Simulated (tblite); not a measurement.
Settings test, tblite on TlBr

Simulated with tblite 0.8.0. This is a test of settings. The cell began as a database structure and was relaxed with r2SCAN+rVV10 in plane waves (unnamed code). All runs are without spin polarisation.

It is cubic, Fm-3m (No. 225); a = 6.603 Å in the conventional setting, 35.99 Å³ an atom. Around Tl lie 6 Br at 3.30 Å; around Br lie 6 Tl at 3.30 Å.

The base run uses GFN2-xTB on a cluster of 64 atoms.

```python
import json
from ase import Atoms
from ase.build import make_supercell
from ase.units import Bohr, GPa, Hartree
from tblite.interface import Calculator

atoms = Atoms(['Tl', 'Br'],
              cell=[[0.0, 3.30169004, 3.30169004], [3.30169004, 0.0, 3.30169004], [3.30169004, 3.30169004, 0.0]],
              scaled_positions=[[0.0, 0.0, 0.0], [0.5, 0.5, 0.5]],
              pbc=True)
cluster = make_supercell(atoms, [[-2, 2, 2], [2, -2, 2], [2, 2, -2]])
calc = Calculator('GFN2-xTB', cluster.numbers, cluster.positions / Bohr, lattice=cluster.cell[:] / Bohr, periodic=cluster.pbc)
calc.set('temperature', 0.02 / Hartree)
calc.set('max-iter', 150)
res = calc.singlepoint()
levels = res.get('orbital-energies') * Hartree
nv = round(res.get('orbital-occupations').sum() / 2)
cells = len(cluster) // len(atoms)
out = {'energy_per_cell': res.get('energy') * Hartree / cells, 'homo': levels[nv - 1], 'lumo': levels[nv],
       'stress': (-res.get('virial') * Hartree / cluster.get_volume() / GPa).tolist(), 'charges': res.get('charges')[:len(atoms)].tolist(), 'electrons': 2 * nv / cells}
json.dump(out, open('results.json', 'w'))
for key, value in out.items():
    print(key, value)
```

Command: `python run.py`. It took 3.3 s on 1 thread of Arm Neoverse V2, on a shared host, peak memory 0.12 GiB.

It converged with a gap of 7.16 eV and a pressure of -3.06 GPa (positive in compression). xTB was fitted to molecules, so gaps, charges and pressures of solids can be far off.

Each further run moved one setting: temperature (electronic temperature in eV); accuracy (scale of the thresholds); method (Hamiltonian); max-iter (limit on cycles); cluster (size of the cluster in conventional cells). Changes are from the base run, which isn't itself converged in every setting; energies of another Hamiltonian, functional, basis or charge aren't compared, and those at a high electronic temperature are mostly its entropy term.

| setting | how it ended | gap change (eV) | energy change (meV/atom) | pressure change (GPa) | time (s) |
| --- | --- | --- | --- | --- | --- |
| temperature = 0.001 | converged | 0.00 | 0.0 | 0.00 | 3.3 |
| accuracy = 0.01 | converged | 0.00 | 0.0 | 0.00 | 3.3 |
| method = IPEA1-xTB | converged | -5.22 | – | 1.27 | 1.5 |
| max-iter = 2 (poor on purpose) | not converged | – | – | – | 3 |
| cluster = 1x1x1 (poor on purpose) | converged | 3.86 | -1898.7 | -7.99 | 0.89 |

temperature = 0.001 changes nothing that matters here. accuracy = 0.01 changes nothing that matters here. With max-iter = 2 the cycle ended unconverged.

The end of the log, shortened, for max-iter = 2:

```
------------------------------------------------------------
  cycle        total energy    energy error   density error
------------------------------------------------------------
      1     -182.1385617698  -1.8222773E+02   1.3955450E-01
      2     -174.6176544512   7.5209073E+00   2.0828242E-01
------------------------------------------------------------
 total:                                   2.434 sec
tblite.exceptions.TBLiteRuntimeError: SCF not converged in 2 cycles
```

Spin-orbit coupling is left out; in compounds of Pb, Bi, Tl or Hg it can lower a gap by up to about 1 eV, split its edges or invert the bands.
